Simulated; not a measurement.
**Lu: the effect of target pressure**

Crystal: Lu.

```xyz
1
Lattice="-1.9541 1.9541 1.9541 1.9541 -1.9541 1.9541 1.9541 1.9541 -1.9541" Properties=species:S:1:pos:R:3 pbc="T T T"
Lu    0.0000    0.0000    0.0000
```

This isn't the form of Lu at room conditions, which is hcp.

Alike in all runs:

- Program: an electronic-structure code
- Task: relaxation of cell and atoms
- Functional: r2SCAN
- Potentials or basis: built-in PAW
- Cutoff: 500 eV (not typed: the program's choice for these potentials)
- k mesh: 10 × 10 × 10
- Occupations: fermi-dirac, width 0.05 eV
- Spin: no spin polarisation

Each run relaxes the cell or the atoms first.

```tsv
target pressure	relaxed volume (Å³/atom)
0 GPa	29.49
2 GPa	28.31
5 GPa	?
10 GPa	24.90
20 GPa	22.07
30 GPa	20.19
```

**Question.** What does the run with target pressure 5 GPa give?

**Answer.** Relaxed volume 26.82 Å³/atom.

Worked out: In Murnaghan's law V^(-B') rises as a straight line in P. The other rows fit best with B' = 2.5, V0 = 29.47 Å³/atom and B0 = 48 GPa, which gives 26.84 Å³/atom at 5 GPa, against the run's 26.82.

Caveats: the plane-wave basis is chosen anew once the cell has moved, so the energies of steps on either side of that aren't comparable; the PAW data sets come from PBE, with cores solved anew for the run's functional, which leaves a small shift of forces and pressure; the volume moved by over 15 % (some runs).

Timing: 6 timed runs behind this (r2SCAN cell relaxation) needed 5.7 to 13 s of wall time each (median 8 s), on 2 threads of Intel Xeon Platinum 8488C (Sapphire Rapids). Launch command: `dft run input.yaml --threads 2 --pin off --max-ram 5632MiB --backend cpu --events-out ev --progress --plain --runs-dir out`. The hosts were shared, so the times are rough. The program was a development build.
